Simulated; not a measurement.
Input and command of a calculation (plane waves; scalar-relativistic PAW potentials unless the input names others):

```yaml
crystal:
  lattice:
    - [5.7100136018, 0.0, 0.0]
    - [0.0, 5.7100136018, 0.0]
    - [0.0, 0.0, 5.7100136018]
  atoms:
    - { symbol: Zn, position: [0.5, 0.0, 0.5] }
    - { symbol: Zn, position: [0.5, 0.5, 0.0] }
    - { symbol: Zn, position: [0.0, 0.5, 0.0] }
    - { symbol: Zn, position: [0.0, 0.0, 0.5] }
    - { symbol: Zn, position: [0.5, 0.0, 0.0] }
    - { symbol: Zn, position: [0.0, 0.5, 0.5] }
    - { symbol: P, position: [0.25, 0.75, 0.75] }
    - { symbol: P, position: [0.75, 0.75, 0.25] }
    - { symbol: P, position: [0.75, 0.25, 0.75] }
    - { symbol: P, position: [0.25, 0.25, 0.25] }
basis:
  ecutwfc: 420
kpoints:
  mp_grid: { grid: [8, 8, 8] }
hamiltonian:
  xc: pbe
scf:
  occupations: { method: fixed }
  max_iter: 100
output:
  forces: true
  eigenvalues: true
  stress: true
```

```bash
dft run input.yaml --threads 1 --pin off --max-ram 2560MiB --backend cpu --events-out ev --progress --plain --runs-dir out
```

Abridged log:
```
Basis set: ecut = 420 eV, 3743 PW (Γ), exchange–correlation on 80×80×80 points (8 copies of the dense FFT grid, shifted against one another)
Bands: 56, of which v1, the nominal top of the filled ones, is band 46 counted from 1 (45 counted from 0)
Symmetry: 48 space group operations
k-points: 35 of 512
SCF iter   1: F=—  HF=-22937.091273 eV  |F-HF|=—  |Δ(HF+E_count)|=         —  Δρ=1.98e-3  dr2=1.10e-2  ethr=1.77e-3  ⟨swp⟩=5.5  Hψ=7896  notcnv=0  defer=259
SCF iter   2: F=—  HF=-22937.092101 eV  |F-HF|=—  |Δ(HF+E_count)|=   8.28e-4  Δρ=1.07e-3  dr2=3.76e-3  ethr=1.20e-5  ⟨swp⟩=2.9  Hψ=4072  notcnv=0  defer=279
SCF iter   3: F=—  HF=-22937.091764 eV  |F-HF|=—  |Δ(HF+E_count)|=   3.36e-4  Δρ=3.49e-4  dr2=5.77e-4  ethr=4.09e-6  ⟨swp⟩=2.0  Hψ=3524  notcnv=0  defer=277
SCF iter   4: F=—  HF=-22937.091795 eV  |F-HF|=—  |Δ(HF+E_count)|=   3.04e-5  Δρ=3.30e-4  dr2=1.50e-4  ethr=6.27e-7  ⟨swp⟩=2.0  Hψ=3479  notcnv=0  defer=277
SCF iter   5: F=—  HF=-22937.091791 eV  |F-HF|=—  |Δ(HF+E_count)|=   3.88e-6  Δρ=1.22e-4  dr2=3.37e-5  ethr=1.63e-7  ⟨swp⟩=2.0  Hψ=3278  notcnv=0  defer=275
SCF iter   6: F=—  HF=-22937.091836 eV  |F-HF|=—  |Δ(HF+E_count)|=   4.52e-5  Δρ=3.11e-5  dr2=1.95e-6  ethr=3.66e-8  ⟨swp⟩=2.0  Hψ=3457  notcnv=0  defer=275
SCF iter   7: F=—  HF=-22937.091838 eV  |F-HF|=—  |Δ(HF+E_count)|=   1.95e-6  Δρ=1.02e-5  dr2=1.69e-7  ethr=2.12e-9  ⟨swp⟩=2.0  Hψ=3445  notcnv=0  defer=275
SCF iter   8: F=-22937.091838 eV  HF=-22937.091838 eV  |F-HF|=2.65e-9  |Δ(HF+E_count)|=   1.13e-7  Δρ=1.06e-6  dr2=2.74e-9  ethr=1.09e-10  ⟨swp⟩=16.9  Hψ=12286  notcnv=0
WARN: a fill by count may have filled part of one level: at k-index 0 the highest filled band, 7.863870 eV, and the lowest empty band, 7.863870 eV, stand 3.375e-14 eV apart, within the solve's uncertainty, 3.162e-4 eV. If they are one level, whatever splits it, however little, can move the result. A smearing (`scf.occupations.method` with a `width`) well over the split that the run's distortions make, where the deck can take one, can fill the level evenly. On an open shell (a free atom, a radical) an even fill, a smearing's or one that the run's symmetry operations hold, can lie tenths of an e ...
SCF 1 converged in 8 iterations: F = -22937.091838 eV  dr2 = 2.74e-9
SCF converged after 8 iterations
Free energy (F): -22937.091838 eV
Harris-Foulkes:  -22937.091838 eV  (|F-HF|=2.65e-9)
Internal energy: -22937.091838 eV  (E = F + TS)
E sigma→0 (E₀):  -22937.091838 eV
Fermi energy:    7.863870 eV
--- Forces (eV/Å), atoms counted from 1 ---
  atom   1  Zn     0.00000000     0.00000000     0.00000000
  atom   2  Zn     0.00000000     0.00000000     0.00000000
  atom   3  Zn     0.00000000     0.00000000     0.00000000
  atom   4  Zn     0.00000000     0.00000000     0.00000000
  atom   5  Zn     0.00000000     0.00000000     0.00000000
  atom   6  Zn     0.00000000     0.00000000     0.00000000
  atom   7  P      0.00000000     0.00000000     0.00000000
  atom   8  P      0.00000000     0.00000000     0.00000000
  atom   9  P      0.00000000     0.00000000     0.00000000
  atom  10  P      0.00000000     0.00000000     0.00000000
--- Stress (GPa, compression-positive) ---
       -0.014910       0.000000       0.000000
        0.000000      -0.014910       0.000000
        0.000000       0.000000      -0.014910
  P = ⅓ Tr σ = -0.0149 GPa (-0.149 kbar)
```

One setting here is unusual or wrong in general: fixed occupations on a metal: they fill the same number of bands at every k-point, while the true filling differs from point to point (scf.occupations: {"method": "gaussian", "width": 0.1} → {"method": "fixed"}). For this cell it did little harm to the result: the run converged in 8 SCF iterations with an energy at zero smearing 0.24 meV/atom above the reference's, pressure -0.01 GPa, largest force 0.000 eV/Å, no gap on the mesh. A reference run on usual settings, whose relaxation ended at this geometry, converged, and the end of its own relaxation has pressure 0.00 GPa, largest force 0.000 eV/Å, no gap on the mesh.

Time: 68 s on 1 thread of Intel(R) Xeon(R) Platinum 8259CL CPU @ 2.50GHz (Skylake/Cascade Lake), on a shared host, peak memory 0.62 GiB.